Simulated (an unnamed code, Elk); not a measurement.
## LiPd (Pm-3m): two all-electron programs compared

```
CELL_PARAMETERS angstrom
2.97700 0.00000 0.00000
0.00000 2.97700 0.00000
0.00000 0.00000 2.97700
ATOMIC_POSITIONS crystal
Li 0.00000 0.00000 0.00000
Pd 0.50000 0.50000 0.50000
```

Cell and positions are as listed in the database, not relaxed. Both programs use LDA, scalar-relativistic bands, a 10×10×10 mesh for the density and a 16×16×16 mesh for the levels. Elk 11.2.3 with local patches: APW+lo, RKmax 7.5, extra and conduction local orbitals on the fine mesh. The unnamed code: LAPW with a basis error target of 1 meV/atom.

Problem. How do the interband spectra along x compare, as means of ε₂ over windows of 3 eV (independent particles; Gaussian lines of σ = 0.15 eV in the unnamed code, Lorentzian lines of half width 0.14 eV in Elk)?

Solution. 

```csv
window (eV),Elk,unnamed code,unnamed code/Elk
3 to 6,4.59,4.64,1.01
6 to 9,1.35,1.26,0.93
9 to 12,1.69,1.69,1.00
12 to 15,1.85,1.86,1.00
15 to 18,1.86,1.91,1.03
18 to 21,1.14,1.15,1.01
21 to 24,0.77,0.76,0.98
```

Lorentzian tails move some weight between windows, most of all next to a gap or a strong peak.

Keep in mind: these sums move with the mesh, by several per cent and more for small sheets; Fermi surface not resolved by the mesh.

Wall-clock with 2 atoms in the input: LDA band structure in the unnamed code, 46 s, on one thread of Arm Neoverse V2. Time covers all that its run computed. The hosts were shared, so the times are rough. The unnamed code was a development build.
